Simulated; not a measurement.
Runs of the program on CrAgS2. Symmetry: R3m, No. 160, trigonal system. The conventional cell has a = 3.497 Å, b = 3.497 Å, c = 20.481 Å, α = 90.00°, β = 90.00°, γ = 120.00°. Ag (site symmetry 3m) is surrounded by 4 S at 2.36 to 2.71 Å. Around Cr (site symmetry 3m) lie 6 S at 2.39 to 2.45 Å. Around S (site symmetry 3m) lie 3 Cr at 2.45 Å and 3 Ag at 2.71 Å. S (site symmetry 3m) has 1 Ag at 2.36 Å and 3 Cr at 2.39 Å as nearest neighbours.

| task | cell | k mesh | cutoff (eV) | pressure (GPa) | moment (μB) | largest force (eV/Å) |
| --- | --- | --- | --- | --- | --- | --- |
| relaxation of cell and atoms | relaxed | 9 × 9 × 9 | - | 0.0 | 3.00 | - |
| relaxation of cell and atoms | relaxed to 5 GPa | 9 × 9 × 9 | - | 5.0 | 2.99 | 0.01 |
| band structure | as given | 7 × 7 × 7 | 265 | -3.7 | 3.00 | (a) |
| relaxation of cell and atoms | relaxed to 10 GPa | 9 × 9 × 9 | - | 10.0 | 2.95 | - |

Alike in all rows: level PBEsol; potentials or basis all-electron LAPW, scalar-relativistic; spin collinear, ferromagnetic start; smearing fermi-dirac 0.05 eV; basis error allowed 0.002 eV/atom.

Question: Fill in the values left out.

Answer: (a) 0.58.

Caveats: a cell with one magnetic atom can't hold antiferromagnetic order, which such compounds often take.

Wall times with 4 atoms in the input: PBEsol band structure, 43 s; PBEsol cell relaxation (3 runs), 4.1 to 5.1 min each. They ran on 4 threads of Arm Neoverse V2. Launch command: `dft run input.yaml --threads 4 --pin off --max-ram 12288MiB --backend cpu --events-out ev --progress --plain --runs-dir out`. Each time covers all that its run computed. The hosts were shared, and the program was a development build.
